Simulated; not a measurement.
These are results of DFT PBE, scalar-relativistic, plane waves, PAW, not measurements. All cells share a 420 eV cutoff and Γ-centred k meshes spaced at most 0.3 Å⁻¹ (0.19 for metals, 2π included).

These are static lattice energies at zero pressure. Only the structures computed here compete, so a lower one can exist. For metals, differences of a few meV/atom aren't resolved. Spin–orbit coupling is left out. No run is spin-polarised.

4 distinct structures were compared, and 3 of them are shown here.

**Question.** Which of these relaxed structures of SbRh is the lowest in energy?
A.

```cif
data_structure
_symmetry_space_group_name_H-M 'Pnma'
_symmetry_Int_Tables_number 62
_cell_length_a 6.0375
_cell_length_b 3.9211
_cell_length_c 6.4243
_cell_angle_alpha 90.000
_cell_angle_beta 90.000
_cell_angle_gamma 90.000
_cell_volume 152.08
loop_
_atom_site_label
_atom_site_type_symbol
_atom_site_symmetry_multiplicity
_atom_site_Wyckoff_symbol
_atom_site_fract_x
_atom_site_fract_y
_atom_site_fract_z
_atom_site_occupancy
Sb1 Sb 4 c 0.80320 0.75000 0.59177 1
Rh1 Rh 4 c 0.99396 0.75000 0.19457 1
```

B.

```cif
data_structure
_symmetry_space_group_name_H-M 'P4/nmm:1'
_symmetry_Int_Tables_number 129
_cell_length_a 3.7095
_cell_length_b 3.7095
_cell_length_c 5.4365
_cell_angle_alpha 90.000
_cell_angle_beta 90.000
_cell_angle_gamma 90.000
_cell_volume 74.81
loop_
_atom_site_label
_atom_site_type_symbol
_atom_site_symmetry_multiplicity
_atom_site_Wyckoff_symbol
_atom_site_fract_x
_atom_site_fract_y
_atom_site_fract_z
_atom_site_occupancy
Sb1 Sb 2 c 0.50000 0.00000 0.68672 1
Rh1 Rh 2 c 0.00000 0.50000 0.82708 1
```

C.

```cif
data_structure
_symmetry_space_group_name_H-M 'Fm-3m'
_symmetry_Int_Tables_number 225
_cell_length_a 5.4222
_cell_length_b 5.4222
_cell_length_c 5.4222
_cell_angle_alpha 90.000
_cell_angle_beta 90.000
_cell_angle_gamma 90.000
_cell_volume 159.41
loop_
_atom_site_label
_atom_site_type_symbol
_atom_site_symmetry_multiplicity
_atom_site_Wyckoff_symbol
_atom_site_fract_x
_atom_site_fract_y
_atom_site_fract_z
_atom_site_occupancy
Sb1 Sb 4 a 0.00000 0.00000 0.00000 1
Rh1 Rh 4 b 0.50000 0.00000 0.00000 1
```

**Answer.** A. The Pnma (No. 62) one; the nearest of the others lies 116 meV/atom higher.

Cost: 6 of the runs behind this (PBE cell relaxation) took 10 s to 9.8 min of wall time each (median 2.8 min), on 1 to 2 threads of various Arm Neoverse and Intel Xeon processors (where recorded). Launch command of the longest: `dft run input.yaml --threads 1 --pin off --max-ram 2560MiB --backend cpu --events-out ev --progress --plain --runs-dir out`. Some hosts were shared, and the program was a development build.
